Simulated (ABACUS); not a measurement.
# LaSb (Fm-3m) in ABACUS: a series of runs

One crystal, LaSb, is run at these levels: r2SCAN; tasks: band structure, equation of state.

Everything below comes from runs of ABACUS 3.10.1. Logs are shortened: lines on timing, memory, paths and dates and some standing lists are left out, and cuts for length are marked.

## Step 1: The crystal as given

It takes space group Fm-3m (No. 225, cubic). The conventional cell has a = 6.490 Å, b = 6.490 Å, c = 6.490 Å, α = 90.00°, β = 90.00°, γ = 90.00°. La (site symmetry m-3m) is surrounded by 6 Sb at 3.25 Å. Sb (site symmetry m-3m) has 6 La at 3.25 Å as nearest neighbours.

## Step 2: Band structure, r2SCAN

INPUT

```
INPUT_PARAMETERS
suffix              LaSb
calculation         nscf
basis_type          pw
pseudo_dir          ./
symmetry            -1
dft_functional      MGGA_X_R2SCAN+MGGA_C_R2SCAN
ecutwfc             128.0
pseudo_rcut         7
nspin               1
nbands              23
ks_solver           dav
smearing_method     fd
smearing_sigma      0.00367493
scf_thr             1e-08
scf_nmax            100
mixing_type         broyden
mixing_beta         0.7
mixing_tau          1
init_chg            file
pw_diag_thr         1e-07
out_band            1
kpar                4
```

STRU

```
ATOMIC_SPECIES
La 138.9055 La_ONCV_PBE-1.2.upf
Sb 121.7600 Sb_ONCV_PBE-1.2.upf

LATTICE_CONSTANT
1.8897261246

LATTICE_VECTORS
0.0000000000 3.2450000000 3.2450000000
3.2450000000 0.0000000000 3.2450000000
3.2450000000 3.2450000000 0.0000000000

ATOMIC_POSITIONS
Direct

La
0.0
1
0.0000000000 0.0000000000 0.0000000000 1 1 1

Sb
0.0
1
0.5000000000 0.5000000000 0.5000000000 1 1 1
```

KPT

```
K_POINTS
12
Line
0.00000000 0.00000000 0.00000000 10 // G
0.50000000 0.00000000 0.50000000 10 // X
0.50000000 0.25000000 0.75000000 10 // W
0.37500000 0.37500000 0.75000000 10 // K
0.00000000 0.00000000 0.00000000 10 // G
0.50000000 0.50000000 0.50000000 10 // L
0.62500000 0.25000000 0.62500000 10 // U
0.50000000 0.25000000 0.75000000 10 // W
0.50000000 0.50000000 0.50000000 10 // L
0.37500000 0.37500000 0.75000000 1 // K
0.62500000 0.25000000 0.62500000 10 // U
0.50000000 0.00000000 0.50000000 1 // X
```

Potentials or basis: SG15 ONCV 1.2 PBE, plane waves.

Run with:

```sh
> OMP_NUM_THREADS=1 mpirun -np 4 abacus > log
```

running log:

```text
ABACUS v3.10.1

               Atomic-orbital Based Ab-initio Computation at UStc

 ------------------------------------------------------------------------------------

 READING GENERAL INFORMATION
                           global_out_dir = OUT.LaSb/
                           global_in_card = INPUT
                               pseudo_dir = ./
                              orbital_dir =
                                    DSIZE = 4
                                    GSIZE = 1

 READING UNITCELL INFORMATION
                                    ntype = 2
                  lattice constant (Bohr) = 1.88973
              lattice constant (Angstrom) = 1

 READING ATOM TYPE 1
                               atom label = La
                      L=0, number of zeta = 1
                      L=1, number of zeta = 1
                      L=2, number of zeta = 1
             number of atom for this type = 1

 READING ATOM TYPE 2
                               atom label = Sb
                      L=0, number of zeta = 1
                      L=1, number of zeta = 1
                      L=2, number of zeta = 1
             number of atom for this type = 1

                        TOTAL ATOM NUMBER = 2
DIRECT COORDINATES
    atom                   x                   y                   z     mag                  vx                  vy                  vz
taud_La1            0.0000000000        0.0000000000        0.0000000000  0.0000        0.0000000000        0.0000000000        0.0000000000
taud_Sb1            0.5000000000        0.5000000000        0.5000000000  0.0000        0.0000000000        0.0000000000        0.0000000000

                          Volume (Bohr^3) = 461.18
                             Volume (A^3) = 68.3398

 Lattice vectors: (Cartesian coordinate: in unit of a_0)
                   +0              +3.245              +3.245
               +3.245                  +0              +3.245
               +3.245              +3.245                  +0
 Reciprocal vectors: (Cartesian coordinate: in unit of 2 pi/a_0)
            -0.154083           +0.154083           +0.154083
            +0.154083           -0.154083           +0.154083
            +0.154083           +0.154083           -0.154083
 The esolver type has been set to : ksdft_pw

                PAO radial cut off (Bohr) = 7

 Read in pseudopotential file is La_ONCV_PBE-1.2.upf
                     pseudopotential type = NC
          exchange-correlation functional = PBE
                 nonlocal core correction = 0
                        valence electrons = 11
                                     lmax = 3
                           number of zeta = 0
                     number of projectors = 8
                           L of projector = 0
                           L of projector = 0
                           L of projector = 1
                           L of projector = 1
                           L of projector = 2
                           L of projector = 2
                           L of projector = 3
                           L of projector = 3
 XC functional updated to : MGGA_X_R2SCAN+MGGA_C_R2SCAN
          exchange-correlation functional = MGGA_X_R2SCAN+MGGA_C_R2SCAN
                PAO radial cut off (Bohr) = 7

 Read in pseudopotential file is Sb_ONCV_PBE-1.2.upf
                     pseudopotential type = NC
          exchange-correlation functional = PBE
                 nonlocal core correction = 0
                        valence electrons = 15
                                     lmax = 2
                           number of zeta = 0
                     number of projectors = 6
                           L of projector = 0
                           L of projector = 0
                           L of projector = 1
                           L of projector = 1
                           L of projector = 2
                           L of projector = 2
 XC functional updated to : MGGA_X_R2SCAN+MGGA_C_R2SCAN
          exchange-correlation functional = MGGA_X_R2SCAN+MGGA_C_R2SCAN
     initial pseudo atomic orbital number = 0

 SETUP THE ELECTRONS NUMBER
            electron number of element La = 11
      total electron number of element La = 11
            electron number of element Sb = 15
      total electron number of element Sb = 15
            AUTOSET number of electrons:  = 26
                           occupied bands = 13
                                   NBANDS = 23
                                   NLOCAL = 18

%%%%%%%%%%%%%%%%%%%%%%%%%%%%%%%%%%%%%%%%%%%%%%%%%%%%%%%%%%%%%%%%%%%%%%%%%%%%%%%%%%%%%%%%%%%%%%%%%%%%%%%%%%
 Warning: the number of valence electrons in pseudopotential > 3 for La: [Xe] 5d1 6s2
 Warning: the number of valence electrons in pseudopotential > 5 for Sb: [Kr] 4d10 5s2 5p3
 Pseudopotentials with additional electrons can yield (more) accurate outcomes, but may be less efficient.
 If you're confident that your chosen pseudopotential is appropriate, you can safely ignore this warning.
%%%%%%%%%%%%%%%%%%%%%%%%%%%%%%%%%%%%%%%%%%%%%%%%%%%%%%%%%%%%%%%%%%%%%%%%%%%%%%%%%%%%%%%%%%%%%%%%%%%%%%%%%%

 SETUP THE PLANE WAVE BASIS
 energy cutoff for charge/potential (unit:Ry) = 512
            fft grid for charge/potential = [ 64, 64, 64 ]
                        fft grid division = [ 1, 1, 1 ]
        big fft grid for charge/potential = [ 64, 64, 64 ]
                                     nbxx = 262144
                                     nrxx = 262144

 SETUP PLANE WAVES FOR CHARGE/POTENTIAL
                    number of plane waves = 90129
                         number of sticks = 2653

 PARALLEL PW FOR CHARGE/POTENTIAL
     PROC   COLUMNS(POT)             PW
        1           2653          90129
 --------------- sum -------------------
        1           2653          90129
                            number of |g| = 652
                                  max |g| = 46.225
                                  min |g| = 0

----------- Double Check Mixing Parameters Begin ------------
mixing_type: broyden
mixing_beta: 0.7
mixing_gg0: 1
mixing_gg0_min: 0.1
mixing_ndim: 8
----------- Double Check Mixing Parameters End ------------

 SETUP K-POINTS
                                    nspin = 1
                                   nkstot = 102
K-POINTS DIRECT COORDINATES
 KPOINTS    DIRECT_X    DIRECT_Y    DIRECT_Z  WEIGHT
       1  0.00000000  0.00000000  0.00000000  1.0000
       2  0.05000000  0.00000000  0.05000000  1.0000
       3  0.10000000  0.00000000  0.10000000  1.0000
       4  0.15000000  0.00000000  0.15000000  1.0000
       5  0.20000000  0.00000000  0.20000000  1.0000
       6  0.25000000  0.00000000  0.25000000  1.0000
[... 22 lines left out ...]
      29  0.40000000  0.35000000  0.75000000  1.0000
      30  0.38750000  0.36250000  0.75000000  1.0000
[... 72 further k points ...]

           k-point number in this process = 26
       minimum distributed K point number = 25

[... K-POINTS CARTESIAN COORDINATES: 26 rows ...]

[... K-POINTS DIRECT COORDINATES: 26 rows ...]

 SETUP PLANE WAVES FOR WAVE FUNCTIONS
     energy cutoff for wavefunc (unit:Ry) = 128
              fft grid for wave functions = [ 64, 64, 64 ]
                    number of plane waves = 13107
                         number of sticks = 745

 PARALLEL PW FOR WAVE FUNCTIONS
     PROC   COLUMNS(POT)             PW
        1            745          13107
 --------------- sum -------------------
        1            745          13107

 SETUP NONLOCAL PSEUDOPOTENTIALS IN PLANE WAVE BASIS
 La non-local projectors:
 projector 1 L=0
 projector 2 L=0
 projector 3 L=1
 projector 4 L=1
 projector 5 L=2
 projector 6 L=2
 projector 7 L=3
 projector 8 L=3
 Sb non-local projectors:
 projector 1 L=0
 projector 2 L=0
 projector 3 L=1
 projector 4 L=1
 projector 5 L=2
 projector 6 L=2
      TOTAL NUMBER OF NONLOCAL PROJECTORS = 50

 Init Non-Local PseudoPotential table :
 Init Non-Local-Pseudopotential done.

                                     npwx = 11322

 -------------------------------------------
 NONSELF-CONSISTENT
 -------------------------------------------
                                 init_chg = file
 try to read charge from file
 Read in the charge density: OUT.LaSb//LaSb-CHARGE-DENSITY.restart
 try to read kinetic energy density from file
 Read in the kinetic energy density: OUT.LaSb//LaSb-TAU-DENSITY.restart

 PW ALGORITHM --------------- ION=   1  ELEC=   1--------------------------------

 k(1/102) Iter steps (avg)=30 threshold=1e-07

 k(2/102) Iter steps (avg)=28 threshold=1e-07
 k(3/102) Iter steps (avg)=30 threshold=1e-07
 k(4/102) Iter steps (avg)=28 threshold=1e-07

 k(5/102) Iter steps (avg)=29 threshold=1e-07
 k(6/102) Iter steps (avg)=30 threshold=1e-07
 k(7/102) Iter steps (avg)=30 threshold=1e-07
 k(8/102) Iter steps (avg)=28 threshold=1e-07
 k(9/102) Iter steps (avg)=28 threshold=1e-07
 k(10/102) Iter steps (avg)=30 threshold=1e-07
 k(11/102) Iter steps (avg)=29 threshold=1e-07
 k(12/102) Iter steps (avg)=29 threshold=1e-07
 k(13/102) Iter steps (avg)=29 threshold=1e-07
 k(14/102) Iter steps (avg)=28 threshold=1e-07
 k(15/102) Iter steps (avg)=29 threshold=1e-07
 k(16/102) Iter steps (avg)=31 threshold=1e-07
 k(17/102) Iter steps (avg)=28 threshold=1e-07
 k(18/102) Iter steps (avg)=29 threshold=1e-07
 k(19/102) Iter steps (avg)=30 threshold=1e-07
 k(20/102) Iter steps (avg)=30 threshold=1e-07
 k(21/102) Iter steps (avg)=31 threshold=1e-07
 k(22/102) Iter steps (avg)=29 threshold=1e-07
 k(23/102) Iter steps (avg)=31 threshold=1e-07
 k(24/102) Iter steps (avg)=32 threshold=1e-07
 k(25/102) Iter steps (avg)=31 threshold=1e-07
 k(26/102) Iter steps (avg)=30 threshold=1e-07
[... levels at 26 k points of this process ...]

 Density error is 0.00000000000
                          Error Threshold = 1.00000000000e-07
----------------------------------------------------------
     Energy           Rydberg                 eV
----------------------------------------------------------
 E_KohnSham     -204.4636192465      -2781.8702554546
 E_KS(sigma->0) -204.4632704677      -2781.8655100760
 E_Harris       -204.4636192465      -2781.8702554546
 E_band         -14.2750598894       -194.2221537878
 E_one_elec     -62.1539804732       -845.6482878162
 E_Hartree      40.3864955060        549.4864611336
 E_xc           -24.0259201689       -326.8894139903
 E_Ewald        -158.6695165529      -2158.8095240245
 E_entropy(-TS) -0.0006975575        -0.0094907571
 E_descf        0.0000000000         0.0000000000
 E_exx          0.0000000000         0.0000000000
 E_Fermi        0.7950299686         10.8169376541
----------------------------------------------------------

 charge density convergence is achieved
 final etot is -2781.8702555 eV
 EFERMI = 10.816937654 eV

 STATE ENERGY(eV) AND OCCUPATIONS    NSPIN == 1
 1/26 kpoint (Cartesian) = 0.0000 0.0000 0.0000 (11191 pws)
       1       -23.5532      0.0196078
       2       -16.6369      0.0196078
       3       -16.6369      0.0196078
       4       -16.5828      0.0196078
       5       -16.5828      0.0196078
       6       -16.5828      0.0196078
[... 15 lines left out ...]
      22        16.2933    5.31100e-50
      23        16.2933    5.31100e-50

 2/26 kpoint (Cartesian) = 0.0000 0.015408 0.0000 (11286 pws)
       1       -23.5526      0.0196078
       2       -16.6372      0.0196078
       3       -16.6369      0.0196078
       4       -16.5828      0.0196078
       5       -16.5827      0.0196078
       6       -16.5827      0.0196078
[... 15 lines left out ...]
      22        16.2911    5.55310e-50
      23        16.2911    5.55309e-50

 3/26 kpoint (Cartesian) = 0.0000 0.030817 0.0000 (11266 pws)
       1       -23.5509      0.0196078
       2       -16.6378      0.0196078
       3       -16.6367      0.0196078
       4       -16.5829      0.0196078
       5       -16.5824      0.0196078
       6       -16.5824      0.0196078
[... 15 lines left out ...]
      22        16.2836    6.45457e-50
      23        16.2836    6.45457e-50

 4/26 kpoint (Cartesian) = 0.0000 0.046225 0.0000 (11282 pws)
       1       -23.5484      0.0196078
       2       -16.6384      0.0196078
       3       -16.6365      0.0196078
       4       -16.5830      0.0196078
       5       -16.5819      0.0196078
       6       -16.5819      0.0196078
[... 15 lines left out ...]
      22        16.2680    8.81165e-50
      23        16.2680    8.81145e-50

 5/26 kpoint (Cartesian) = 0.0000 0.061633 0.0000 (11322 pws)
       1       -23.5453      0.0196078
       2       -16.6384      0.0196078
       3       -16.6362      0.0196078
       4       -16.5832      0.0196078
       5       -16.5813      0.0196078
       6       -16.5813      0.0196078
[... 15 lines left out ...]
      22        16.2392    1.56854e-49
      23        16.4456    2.52571e-51

 6/26 kpoint (Cartesian) = 0.0000 0.077042 0.0000 (11266 pws)
       1       -23.5420      0.0196078
       2       -16.6376      0.0196078
       3       -16.6359      0.0196078
       4       -16.5835      0.0196078
       5       -16.5806      0.0196078
       6       -16.5806      0.0196078
[... 15 lines left out ...]
      22        16.1898    4.21418e-49
      23        16.4910    1.01907e-51

[... levels at 20 further k points ...]

 --------------------------------------------
 !FINAL_ETOT_IS -2781.870255454570 eV
 --------------------------------------------

 Output bands in file: OUT.LaSb/BANDS_1.dat
```

It took 2.5 min on 4 MPI ranks of Intel Xeon 6975P-C (Granite Rapids), shared host; peak memory 1.2 GiB.

Levels at the corners of the path, in eV from the Fermi level:
```
point  band 10  band 11  band 12  band 13  band 14  band 15  band 16  band 17
    Γ    -9.70     0.17     0.17     0.17     1.38     1.38     1.38     2.04
    X    -9.15    -1.83    -0.50    -0.50    -0.17     2.98     4.23     4.23
    W    -8.86    -2.06    -1.66    -1.66     2.44     2.44     3.90     4.24
    K    -8.88    -2.10    -1.79    -1.31     1.29     3.59     3.95     4.35
    Γ    -9.70     0.17     0.17     0.17     1.38     1.38     1.38     2.04
    L    -8.40    -3.52    -1.97    -1.97     3.35     3.42     3.42     3.91
    U    -8.88    -2.10    -1.79    -1.31     1.29     3.59     3.95     4.35
    W    -8.86    -2.06    -1.66    -1.66     2.44     2.44     3.90     4.24
    L    -8.40    -3.52    -1.97    -1.97     3.35     3.42     3.42     3.91
    K    -8.88    -2.10    -1.79    -1.31     1.29     3.59     3.95     4.35
    U    -8.88    -2.10    -1.79    -1.31     1.29     3.59     3.95     4.35
    X    -9.15    -1.83    -0.50    -0.50    -0.17     2.98     4.23     4.23
```

Caveat: the density is read from an earlier self-consistent run, whose mesh may be coarse; spin-orbit coupling is left out, which moves the levels of the heavy elements.

[end of part 1 of 2]
